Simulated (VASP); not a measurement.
# Settings for ZnSe: self-consistent run

ZnSe, P1 (no. 1), 2 atoms in the cell. PBE; PAW potentials Se, Zn (PBE set). VASP 6.6.1. The atoms are moved at random off their ideal places.

Wanted: energy within 1 meV/atom; forces within 0.005 eV/Å; pressure within 0.1 GPa.

POSCAR:
```
ZnSe
1.0
    0.0000000000      2.8338000000      2.8338000000
    2.8338000000      0.0000000000      2.8338000000
    2.8338000000      2.8338000000      0.0000000000
Se Zn
1 1
Direct
    0.7493820000      0.7497150000      0.7503440000
    0.0028930000     -0.0010200000     -0.0022980000
```

## One numerical tag moved

| One numerical tag moved | Energy less reference (meV/atom) | Forces, largest deviation (eV/Å) | Pressure (GPa) | SCF iterations |
|---|---|---|---|---|
| default | 0.0 | 0.0000 | 2.37 | 13 |
| EBREAK = 0.0001 | 0.0 | 0.0000 | 2.38 | 15 |
| DEPER = 0.6 | 0.0 | 0.0000 | 2.36 | 13 |
| LASYNC = T | 0.0 | 0.0000 | 2.37 | 13 |
| LDIAG = F | 0.0 | 0.0000 | 2.36 | 13 |
| NDAV = 8 | 0.0 | 0.0000 | 2.37 | 13 |
| NDAV = 2 | 0.0 | 0.0000 | 2.37 | 13 |
| LMAXPAW = -1 | -0.3 | 0.0001 | 2.34 | 14 |
| LCORR = F | 0.0 | 0.0000 | 2.36 | 13 |

Chosen: default.

## The input

INCAR:
```
PREC = Accurate
ENCUT = 520
EDIFF = 1E-7
ISMEAR = 0
SIGMA = 0.02
LREAL = F
LASPH = T
ALGO = Normal
NELM = 100
ISIF = 2
LWAVE = F
LCHARG = F
```

KPOINTS:
```
k-points
0
Gamma
  7 7 7
```

Commands:
```
cat potpaw_PBE.64/Se/POTCAR potpaw_PBE.64/Zn/POTCAR > POTCAR
mpirun -np 1 vasp_std > vasp.out
```

The chosen input took VASP 6.6.1 38 s on 1 core (Intel Xeon 6975P-C (Granite Rapids)), a shared host.
